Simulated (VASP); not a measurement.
Write the native input for VASP 6.6.1 that does the following.

- Task: band structure
- Functional: RPBE
- Potentials or basis: VASP PAW PBE potentials, release 64 (Se, Ga_d)
- Cutoff: 520 eV
- k mesh: 6 × 6 × 2
- Occupations: fermi-dirac, width 0.05 eV
- Spin: no spin polarisation
- Further INCAR settings: ALGO = Fast; EDIFF = 1e-07; NBANDS = 48

The structure of GaSe lies in POSCAR:

```
GaSe
1.0
    3.7420000000      0.0000000000      0.0000000000
   -1.8710000000      3.2406670610      0.0000000000
    0.0000000000      0.0000000000     15.9190000000
Se Ga
4 4
Direct
    0.6666666667      0.3333333333      0.4000000000
    0.3333333333      0.6666666667      0.9000000000
    0.6666666667      0.3333333333      0.1000000000
    0.3333333333      0.6666666667      0.6000000000
    0.6666666667      0.3333333333      0.8230000000
    0.3333333333      0.6666666667      0.3230000000
    0.6666666667      0.3333333333      0.6770000000
    0.3333333333      0.6666666667      0.1770000000
```

These files were run (other wordings do the same):

INCAR

```
ALGO = Fast
EDIFF = 1E-7
ENCUT = 520
GGA = RP
ISIF = 2
ISMEAR = -1
LASPH = T
LCHARG = F
LREAL = F
LWAVE = F
NBANDS = 48
NELM = 60
PREC = Accurate
SIGMA = 0.05
```

KPOINTS

```
k-points
0
Gamma
  6 6 2
```

KPOINTS_OPT

```
path GMKGALHA,LM,KH
20
line-mode
reciprocal
 0.0000000000  0.0000000000  0.0000000000  G
 0.5000000000  0.0000000000  0.0000000000  M

 0.5000000000  0.0000000000  0.0000000000  M
 0.3333333333  0.3333333333  0.0000000000  K

 0.3333333333  0.3333333333  0.0000000000  K
 0.0000000000  0.0000000000  0.0000000000  G

 0.0000000000  0.0000000000  0.0000000000  G
 0.0000000000  0.0000000000  0.5000000000  A

 0.0000000000  0.0000000000  0.5000000000  A
 0.5000000000  0.0000000000  0.5000000000  L

 0.5000000000  0.0000000000  0.5000000000  L
 0.3333333333  0.3333333333  0.5000000000  H

 0.3333333333  0.3333333333  0.5000000000  H
 0.0000000000  0.0000000000  0.5000000000  A

 0.5000000000  0.0000000000  0.5000000000  L
 0.5000000000  0.0000000000  0.0000000000  M

 0.3333333333  0.3333333333  0.0000000000  K
 0.3333333333  0.3333333333  0.5000000000  H
```

Potentials or basis: VASP PAW PBE potentials, release 64 (Se, Ga_d).

The run is started by

```console
$ cat potpaw_PBE.64/Se/POTCAR potpaw_PBE.64/Ga_d/POTCAR > POTCAR
$ mpirun -np 1 vasp_std > vasp.out
```

Results of the run:

* Pressure: 5.1 GPa
* Largest force: 1.245 eV/Å
* Band gap on the k mesh: 1.34 eV, direct
* Band gap along the path: 1.34 eV, direct

Caveat: the PAW data sets were made with another functional, which shifts forces and pressure a little; this functional lacks dispersion, which binds the layers, so the pressure and a relaxed spacing across them are unreliable.

It took 11 min on 1 thread of AMD EPYC 9R45 96-Core Processor (Zen 5), with other jobs on the host, peak memory 0.38 GiB.
